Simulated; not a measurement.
Input and command of a calculation (plane waves; scalar-relativistic PAW potentials unless the input names others):

```yaml
crystal:
  lattice:
    - [-3.8322037453, 3.8322037453, 3.8322037453]
    - [3.8322037453, -3.8322037453, 3.8322037453]
    - [3.8322037453, 3.8322037453, -3.8322037453]
  atoms:
    - { symbol: K, position: [0.5, 0.0, 0.5] }
    - { symbol: K, position: [0.0, 0.5, 0.5] }
    - { symbol: K, position: [0.5, 0.5, 0.0] }
    - { symbol: Sb, position: [0.0, 0.0, 0.0] }
    - { symbol: S, position: [0.644050431, 0.644050431, 0.644050431] }
    - { symbol: S, position: [0.0, 0.355949569, 0.0] }
    - { symbol: S, position: [0.355949569, 0.0, 0.0] }
    - { symbol: S, position: [0.0, 0.0, 0.355949569] }
basis:
  ecutwfc: 420
kpoints:
  mp_grid: { grid: [6, 6, 6] }
hamiltonian:
  xc: pbesol
  hubbard: { sites: [{ species: S, l: p, u_eff: 20.0 }] }
scf:
  occupations: { method: gaussian, width: 0.02 }
  max_iter: 100
output:
  forces: true
  eigenvalues: true
  stress: true
```

```bash
dft run input.yaml --threads 4 --pin off --max-ram 9216MiB --backend cpu --events-out ev --progress --plain --runs-dir out
```

Abridged log:
```
Basis set: ecut = 420 eV, 4417 PW (Γ), exchange–correlation on 90×90×90 points (8 copies of the dense FFT grid, shifted against one another)
Bands: 41, of which v1, the nominal top of the filled ones, is band 33 counted from 1 (32 counted from 0)
Symmetry: 24 space group operations
k-points: 16 of 216 (time reversal used)
SCF iter   1: F=—  HF=-14468.693198 eV  |F-HF|=—  |Δ(HF+E_count)|=         —  Δρ=4.83e-2  dr2=1.57e1  ethr=3.10e-3  ⟨swp⟩=8.9  Hψ=3435  notcnv=0
SCF iter   2: F=—  HF=-14473.658343 eV  |F-HF|=—  |Δ(HF+E_count)|=    4.97e0  Δρ=2.58e-2  dr2=3.90e0  ethr=3.10e-3  ⟨swp⟩=5.0  Hψ=1538  notcnv=0  defer=49
SCF iter   3: F=—  HF=-14476.143967 eV  |F-HF|=—  |Δ(HF+E_count)|=    2.49e0  Δρ=7.72e-3  dr2=1.42e-1  ethr=3.10e-3  ⟨swp⟩=4.1  Hψ=1362  notcnv=0  defer=64
SCF iter   4: F=—  HF=-14476.440765 eV  |F-HF|=—  |Δ(HF+E_count)|=   2.97e-1  Δρ=4.89e-3  dr2=1.16e-1  ethr=2.16e-4  ⟨swp⟩=3.8  Hψ=1147  notcnv=0  defer=64
SCF iter   5: F=—  HF=-14476.460428 eV  |F-HF|=—  |Δ(HF+E_count)|=   1.97e-2  Δρ=1.67e-3  dr2=9.16e-3  ethr=1.75e-4  ⟨swp⟩=4.9  Hψ=1540  notcnv=0  defer=58
SCF iter   6: F=—  HF=-14476.466857 eV  |F-HF|=—  |Δ(HF+E_count)|=   6.43e-3  Δρ=4.07e-4  dr2=2.38e-4  ethr=1.39e-5  ⟨swp⟩=3.8  Hψ=1482  notcnv=0  defer=58
SCF iter   7: F=—  HF=-14476.467099 eV  |F-HF|=—  |Δ(HF+E_count)|=   2.42e-4  Δρ=6.89e-5  dr2=1.14e-5  ethr=3.61e-7  ⟨swp⟩=2.0  Hψ=1126  notcnv=0  defer=58
SCF iter   8: F=—  HF=-14476.467010 eV  |F-HF|=—  |Δ(HF+E_count)|=   8.91e-5  Δρ=1.97e-5  dr2=1.23e-6  ethr=1.72e-8  ⟨swp⟩=2.0  Hψ=1126  notcnv=0  defer=58
SCF iter   9: F=-14476.467011 eV  HF=-14476.467011 eV  |F-HF|=1.78e-8  |Δ(HF+E_count)|=   1.53e-6  Δρ=3.66e-6  dr2=4.85e-8  ethr=1.52e-10  ⟨swp⟩=15.7  Hψ=4318  notcnv=0
SCF 1 converged in 9 iterations: F = -14476.467011 eV  dr2 = 4.85e-8
SCF converged after 9 iterations
Free energy (F): -14476.467011 eV
Harris-Foulkes:  -14476.467011 eV  (|F-HF|=1.78e-8)
Internal energy: -14476.467011 eV  (E = F + TS)
E sigma→0 (E₀):  -14476.467011 eV
Fermi energy:    2.089114 eV
--- Forces (eV/Å), atoms counted from 1 ---
  atom   1  K      0.00000000     0.00000000     0.00000000
  atom   2  K      0.00000000     0.00000000     0.00000000
  atom   3  K      0.00000000     0.00000000     0.00000000
  atom   4  Sb     0.00000000     0.00000000     0.00000000
  atom   5  S      0.35318545     0.35318545     0.35318545
  atom   6  S     -0.35318545     0.35318545    -0.35318545
  atom   7  S      0.35318545    -0.35318545    -0.35318545
  atom   8  S     -0.35318545    -0.35318545     0.35318545
--- Stress (GPa, compression-positive) ---
       -0.277016       0.000000       0.000000
        0.000000      -0.277016       0.000000
        0.000000       0.000000      -0.277016
  P = ⅓ Tr σ = -0.2770 GPa (-2.770 kbar)
Occupation matrices written to <dir>
```

**Question.** Find the fault.

**Answer.** The fault is an enormous or negative U (hamiltonian.hubbard: not typed → {"sites": [{"species": "S", "l": "p", "u_eff": 20.0}]}, the first being the value of the sound run). Setting it back cures it. The run converged all the same, with an energy at zero smearing 3.3 eV/atom above the reference's (the Hamiltonian itself differs), pressure -0.28 GPa, largest force 0.612 eV/Å, gap on the mesh 4.82 eV, so convergence alone doesn't show that an input is right. A reference run on usual settings, whose relaxation ended at this geometry, converged, and the end of its own relaxation has pressure -0.01 GPa, largest force 0.002 eV/Å, gap on the mesh 2.13 eV.

The run took 5.7 s on 4 threads of Arm Neoverse V1 (shared host), peak memory 0.62 GiB.